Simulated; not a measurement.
Input of a run:

File input.yaml:

```yaml
crystal:
  lattice:
    - [3.50568548, 0.0, 0.0]
    - [0.0, 3.50568548, 0.0]
    - [0.0, 0.0, 3.50568548]
  atoms:
    - { symbol: Pd, position: [0.5, 0.5, 0.5] }
    - { symbol: Ca, position: [0.0, 0.0, 0.0] }
hamiltonian:
  xc: pbe
  pseudopotentials: { kind: paw }
kpoints:
  mp_grid: { grid: [8, 8, 8] }
scf:
  occupations: { method: fermi_dirac, width: 0.05 }
output:
  forces: true
  stress: true
  eigenvalues: true
```

Potentials or basis: built-in PAW.

Command:

```console
$ dft run input.yaml --threads 2 --pin off --max-ram 5120MiB --backend cpu --events-out ev --progress --plain --runs-dir out
```

Question: What does it give for the pressure?

Answer: 1.8 GPa.

Question: Predict the band gap on the k mesh.

Answer: None (metal or under the smearing width).

The PBE single point behind this (2 atoms in its input) took 0.89 s (wall time) on 2 threads of Arm Neoverse V1, with a peak memory of 0.29 GiB. The host was shared, so the time is rough. The program was a development build.
